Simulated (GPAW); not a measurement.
Crystal: NbC (Niobocarbide).

```
Nb C
1.0
     0.00000    2.23455    2.23455
     2.23455    0.00000    2.23455
     2.23455    2.23455    0.00000
Nb C
1 1
Direct
  0.00000 0.00000 0.00000
  0.50000 0.50000 0.50000
```

- Program: GPAW 26.7.0
- Task: relaxation of cell and atoms
- Functional: LDA
- Potentials or basis: the program's PAW data sets (release 1.2.1) made for this functional
- Cutoff: 800 eV
- Basis: pw
- k mesh: 10 × 10 × 10
- Occupations: fermi-dirac, width 0.05 eV
- Spin: no spin polarisation

At the start: pressure -11.4 GPa; volume 11.16 Å³/atom.

Problem. Where does the relaxation end?

Solution. Over 9 steps the energy falls by 14.1 meV/atom and the volume is 10.76 Å³/atom (-3.5 %); space group Fm-3m (No. 225, to 0.05 Å).

The path:
| step | energy change (eV) | largest force (eV/Å) | pressure (GPa) | volume (Å³) |
| --- | --- | --- | --- | --- |
| 1 | 0.0000 | 0.0000 | -11.37 | 22.32 |
| 2 | -0.0155 | 0.0000 | -7.88 | 22.05 |
| 3 | -0.0279 | 0.0000 | -1.57 | 21.61 |
| 4 | -0.0212 | 0.0000 | 5.85 | 21.15 |
| 5 | -0.0224 | 0.0000 | 5.33 | 21.18 |
| 6 | -0.0242 | 0.0000 | 4.35 | 21.24 |
| 7 | -0.0262 | 0.0000 | 3.00 | 21.32 |
| 8 | -0.0277 | 0.0000 | 1.42 | 21.42 |
| 9 | -0.0283 | 0.0000 | -0.26 | 21.53 |

Final structure:
```
Nb C
1.0
     0.00000    2.20800    2.20800
     2.20800    0.00000    2.20800
     2.20800    2.20800    0.00000
Nb C
1 1
Direct
  0.00000 0.00000 0.00000
  0.50000 0.50000 0.50000
```

Caveat: the real-space grid changes only in steps as the cell moves.

Time and hardware: the LDA cell relaxation behind this (2 atoms in its input) took 2.8 min (wall time) on one thread of Arm Neoverse V1. The host was shared, so the time is rough.
